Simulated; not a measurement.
## NbRh₂: what symmetry allows forces and stress to be

```yaml
crystal:
  lattice:
    - [4.38717, 0.09124, -0.06685]
    - [0.05311, 2.77199, -0.02434]
    - [-1.41800, -0.08616, 6.86504]
  atoms:
    - { symbol: Nb, position: [0.74968, 0.01642, 0.32409] }
    - { symbol: Nb, position: [0.25032, 0.98358, 0.67591] }
    - { symbol: Rh, position: [0.23968, 0.50195, 0.30194] }
    - { symbol: Rh, position: [0.76032, 0.49805, 0.69806] }
    - { symbol: Rh, position: [0.50000, 0.50000, 0.00000] }
    - { symbol: Rh, position: [0.00000, 0.00000, 0.00000] }
```

Method: DFT PBE, scalar-relativistic, plane waves, PAW.

Cutoff 420 eV; k points 8×12×6 on the computed 6-atom cell (Γ-centred); Gaussian smearing, width 0.10 eV; no spin polarisation.

This distorted cell has space group P-1, with 2 operations.

Problem. Without a calculation: in which directions can each atom feel a force?

Solution. A force must be left unchanged by every operation that keeps its atom in place, so it lies in the space that those operations leave fixed. Atoms that the group maps onto each other feel forces of one size.
```json
{"atom": "Nb1", "site symmetry": "1", "operations at the site": "1", "equivalent to atom": "1", "allowed force (Cartesian)": "any direction"}
{"atom": "Nb2", "site symmetry": "1", "operations at the site": "1", "equivalent to atom": "1", "allowed force (Cartesian)": "any direction"}
{"atom": "Rh3", "site symmetry": "1", "operations at the site": "1", "equivalent to atom": "3", "allowed force (Cartesian)": "any direction"}
{"atom": "Rh4", "site symmetry": "1", "operations at the site": "1", "equivalent to atom": "3", "allowed force (Cartesian)": "any direction"}
{"atom": "Rh5", "site symmetry": "-1", "operations at the site": "2", "equivalent to atom": "5", "allowed force (Cartesian)": "none"}
{"atom": "Rh6", "site symmetry": "-1", "operations at the site": "2", "equivalent to atom": "6", "allowed force (Cartesian)": "none"}
```

That leaves 6 independent force components of 18. A relaxation in this cell that keeps the symmetry moves the atoms in these directions alone.

Problem. And the stress tensor?

Solution. It must be invariant under the point group, which leaves 6 independent components.

Problem. Do the computed values obey this?

Solution. Yes. Forces (eV/Å):
```
Nb1 -0.123 -0.232  1.324
Nb2  0.123  0.232 -1.324
Rh3  0.404  0.048  2.145
Rh4 -0.404 -0.048 -2.145
Rh5  0.000  0.000  0.000
Rh6  0.000  0.000  0.000
```

Stress (GPa, compression positive, xx yy zz yz xz xy): 49.72 28.52 24.41 -0.08 3.83 -7.14. The program imposes the same operations on density, forces and stress, so this confirms the analysis and is no independent test of the calculation.

The PBE single point behind this (6 atoms in its input) took 33 s (wall time) on one thread (processor not recorded). Launch command: `dft run input.yaml --threads 1 --pin off --max-ram 1331MiB --backend cpu --events-out ev --progress --plain --runs-dir out`. The program was a development build.
